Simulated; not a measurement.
**Charge transition levels of the O interstitial in Te$_{2}$Mo, term by term**

Computed with DFT PBE+D3(BJ), scalar-relativistic, plane waves, PAW. (420 eV cutoff, 2×2×2 k-mesh, shifted by half a step, Gaussian smearing of 0.01 eV, collinear spin in charge -1 alone)

Host crystal, relaxed:

```cif
data_structure
_symmetry_space_group_name_H-M 'P 1'
_symmetry_Int_Tables_number 1
_cell_length_a 3.4952
_cell_length_b 3.4952
_cell_length_c 7.6244
_cell_angle_alpha 90.000
_cell_angle_beta 90.000
_cell_angle_gamma 120.000
_cell_volume 80.67
loop_
_atom_site_label
_atom_site_type_symbol
_atom_site_fract_x
_atom_site_fract_y
_atom_site_fract_z
_atom_site_occupancy
Te1 Te 0.33333 0.66667 0.76142 1
Te2 Te 0.33333 0.66667 0.23858 1
Mo1 Mo 0.00000 0.00000 0.00000 1
```

The O interstitial was set at (0.000, 0.000, 0.500) of the host cell, in a supercell of 36 sites (968 Å³), relaxed at fixed cell in each charge q, from a start with the atoms near it displaced at random. In charges 0, -2, -1 some atom moved by up to 2.1 Å, so the relaxed defect can differ in kind from the start: near the site, 6 Te at 2.84 Å became 1 Te at 1.88 Å, 1 Te at 2.54 Å (charge 0); 1 Te at 1.88 Å, 1 Te at 2.59 Å (charge -2); 1 Te at 1.88 Å, 1 Te at 2.56 Å (charge -1). The host's Kohn–Sham gap is 0.87 eV and its static dielectric constant 15.4 (mean). For each charge: the supercell's free energy over the neutral one with q electrons exchanged at the valence band top, F(q) − F(0) + qE_v; the image-charge term; and the term that aligns the potential far from the defect with the host's.

Spin-orbit coupling is left out, which matters for the bands and energies of heavy elements.

```
 q F(q) − F(0) + qE_v (eV) image charge (eV) alignment (eV)
 0                    0.000              0.000           0.000
-1                    1.021              0.150          -0.305
-2                    2.084              0.602          -0.825
```

Add the terms and find the levels between neighbouring charges, ε(q/q′) = [A(q′) − A(q)]/(q − q′), with and without the two corrections.

A(q): 0.000 eV for 0, 0.866 eV for -1, 1.861 eV for -2.
| level | corrected (eV over E_v) | uncorrected (eV) |
| --- | --- | --- |
| (0/-1) | 0.87 | 1.02 |
| (-1/-2) | 0.99 | 1.06 |

As a check, a point charge in a simple cubic cell of this volume has q²αe²/(2εL) = 0.134 q² eV (e² = 14.40 eV Å, α = 2.837, L = 9.89 Å); the shape of the real cell and the anisotropy of ε can change it somewhat. The term grows as q², so it pushes donor levels down and acceptor levels up.

Which of these charges is lowest with the Fermi level at the valence band top, at mid-gap and at the conduction band bottom?

The line A(q) + qE_F that lies lowest gives the charge: 0 at E_F = 0.00 eV, 0 at E_F = 0.44 eV, -1 at E_F = 0.87 eV. (-1/-2) falls outside this Kohn–Sham gap, so the change of charge isn't reached within it; the real gap is usually wider and may hold a localised level, while a level that comes from a carrier in the host's bands only marks the band edge and moves with it. In charge -1, -2 the cell has partly filled levels, from a carrier spread over the host's bands, a defect level that the small cell broadens into a band, or a degenerate defect level, so the levels beside it are doubtful. In charge -2 the extra carrier may sit in the host's bands, sampled away from their edge; a term of -0.12 eV would put the level beside it at that edge (it also undoes corrections that don't apply to a spread carrier) and isn't included above. Charges beyond those computed could lie lower near the band edges.

The neutral defect forms at -0.14 eV with atoms taken from and returned to the elements. What are the formation energies at those three Fermi levels, and what share of sites would hold the defect at 1200 K with E_F at mid-gap, if the host still stood at that temperature?

E_f = E_f(0) + A(q) + qE_F = -0.14, -0.14, -0.15 eV. With E_f this low the dilute formula fails: it would go in as a solid solution, not as isolated defects, or these chemical potentials lie outside the host's range of stability. This is the O-rich limit; a poorer supply of O, or a competing compound of it, raises E_f. The small cell and the narrow Kohn–Sham gap leave errors of tenths of an eV or more.

This form isn't the usual stable structure of the compound.

Wall times, where recorded: PBE+D3(BJ) single point (36 atoms), 38 s on 4 threads of Arm Neoverse V2; PBE+D3(BJ) relaxation (3 runs, 37 atoms), 4 to 12 min each on 4 threads of Intel Xeon 6975P-C (Granite Rapids). Launch command: `dft run input.yaml --threads 4 --pin off --max-ram 10240MiB --backend cpu --events-out ev --progress --plain --runs-dir out`. This isn't a like-for-like benchmark. The machines were shared with other jobs. The program was a development build.
